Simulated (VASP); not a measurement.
# BeS: on-the-fly training of a machine-learned force field

BeS, F-43m (no. 216), 24 atoms in the cell. PBE, machine-learned force field (on-the-fly training); PAW potentials S, Be (PBE set).

Atoms in the training cell: 24; Temperature the field is meant for (K): 300; Ensemble of the training: NVT, Langevin, temperature ramp.

## Input

INCAR:
```
PREC = Normal
ENCUT = 340
EDIFF = 1E-6
ISMEAR = 0
SIGMA = 0.05
ALGO = Normal
LREAL = Auto
LASPH = T
NELM = 80
NELMIN = 4
LWAVE = F
LCHARG = F
GGA = PE
KPAR = 4
IBRION = 0
NSW = 3000
POTIM = 1.5
TEBEG = 150
TEEND = 390
ISYM = 0
MDALGO = 3
LANGEVIN_GAMMA = 10 10
ISIF = 2
RANDOM_SEED = 411808 0 0
ML_LMLFF = T
ML_MODE = train
NWRITE = 0
ML_MCONF = 600
ML_MB = 1200
```

KPOINTS:
```
k-points
0
Monkhorst-Pack
  2 2 2
```

POSCAR:
```
BeS
1.0
    0.000000000000      4.850000000000      4.850000000000
    4.850000000000      0.000000000000      4.850000000000
    7.275000000000      7.275000000000      0.000000000000
S Be
12 12
Direct
    0.370232231799      0.376695253288      0.242255963716
    0.380104996044      0.371252196525      0.589299458542
    0.378195542696      0.381067291581      0.908063889601
    0.358946332385      0.875795993421      0.262952084465
    0.392079381866      0.860430503996      0.585143112447
    0.378001315523      0.857608260064      0.913975511806
    0.871461663294      0.369713841387      0.248334100842
    0.867540851338      0.375167215573      0.587785802399
    0.867436252221      0.362237685452      0.928553332700
    0.869450479663      0.878407393844      0.245611042237
    0.882869423091      0.866661887329      0.578257693664
    0.867949820095      0.877148856229      0.912724093811
   -0.000241819250      0.003022673672     -0.011015766517
    0.018533404299     -0.009668402370      0.330629657042
    0.007226158356     -0.020855642409      0.664093589605
   -0.012234154737      0.487635023336      0.008515954643
    0.005812163036      0.506088874471      0.327348949436
    0.005075356347      0.481329104316      0.669370039289
    0.505811643381      0.012110805554     -0.010806166392
    0.515497540920     -0.007556307365      0.343057165150
    0.496221104783     -0.003725577393      0.676119397199
    0.506333195150      0.488761022188      0.006915097675
    0.502469238151      0.505067460729      0.331512135684
    0.502813989372      0.500184543766      0.663534080888
```

Commands:
```
cat potpaw_PBE.64/S/POTCAR potpaw_PBE.64/Be/POTCAR > POTCAR
# POSCAR: the crystal's sites, moved at random by about 0.06 A along each axis
mpirun -np 4 vasp_std > vasp.out
cp ML_ABN ../ML_AB.train
```

## Result

- MD steps with a DFT calculation: 116
- MD steps: 3000
- Force error on the training data while learning (meV/Å): 42.5
- Energy error on the training data while learning (meV/atom): 0.579
- Last threshold of the force error (eV/Å): 0.0666

Errors on the training data as learning went on:

| MD step | Energy (meV/atom) | Forces (meV/Å) | Stress (kbar) |
|---|---|---|---|
| 1 | 0.519 | 41.5 | 345.86 |
| 4 | 0.093 | 46.5 | 0.15 |
| 7 | 0.101 | 36.2 | 0.33 |
| 10 | 0.101 | 36.6 | 0.55 |
| 22 | 0.482 | 45.0 | 0.95 |
| 171 | 0.396 | 39.8 | 1.87 |
| 231 | 0.417 | 41.8 | 2.09 |
| 491 | 0.442 | 41.6 | 2.48 |
| 1005 | 0.500 | 40.5 | 2.63 |
| 1478 | 0.587 | 41.5 | 2.69 |
| 1771 | 0.546 | 41.4 | 2.65 |
| 2272 | 0.552 | 42.5 | 2.63 |
| 3000 | 0.579 | 42.5 | 2.57 |

DFT calculations in each fifth of the run: 53, 17, 26, 11, 9.

ML_LOGFILE:
```
ML_LOGFILE 0.2.5

* MEMORY INFORMATION ********************

Estimated memory consumption for ML force field generation (MB):

Persistent allocations for force field  :    338.4
|
|-- CMAT for basis  :     51.5
|-- SINV for basis  :     12.9
|-- FMAT for basis  :    242.8
|-- DESC for basis  :      5.9
|-- DESC product matrix  :      6.6

Persistent allocations for ab initio data     :      1.3
|
|-- Ab initio data  :      1.3
|-- Ab initio data (new)  :      0.1

Temporary allocations for sparsification  :    124.8
|
|-- SVD matrices  :    124.7

Other temporary allocations  :     42.5
|
|-- Descriptors  :      6.6
|-- Regression  :     29.8
|-- Prediction  :      6.1

Total memory consumption  :    519.7

********************

* MACHINE LEARNING SETTINGS ********************

General settings
------------------------------------------------------------
Machine learning operation mode in strings (supertag)  :         train (I) ML_MODE
Machine learning operation mode  :             0     ML_ISTART
Machine learning force field type  :        kernel     ML_TYPE
Controls the verbosity of the output at each MD step when machine learning is used  :             1     ML_OUTPUT_MODE
[... 435 lines left out ...]

Program part                                         system clock (sec)       cpu time (sec)
---------------------------------------------------|--------------------|-------------------
Setup (file I/O, parameters,...)                   |              0.414 |              0.340
Descriptor and design matrix                       |             30.890 |             30.078
Sparsification of configurations                   |              1.308 |              1.269
Regression                                         |              2.903 |              2.771
Prediction                                         |             79.349 |             77.464
---------------------------------------------------|--------------------|-------------------
TOTAL                                              |            114.864 |            111.922

********************
```

Limits: These errors are on the data that the field was fitted to, not on fresh structures.

VASP 6.6.1 took 1366 s on 4 cores (Intel Xeon Platinum 8488C (Sapphire Rapids)), a shared host.
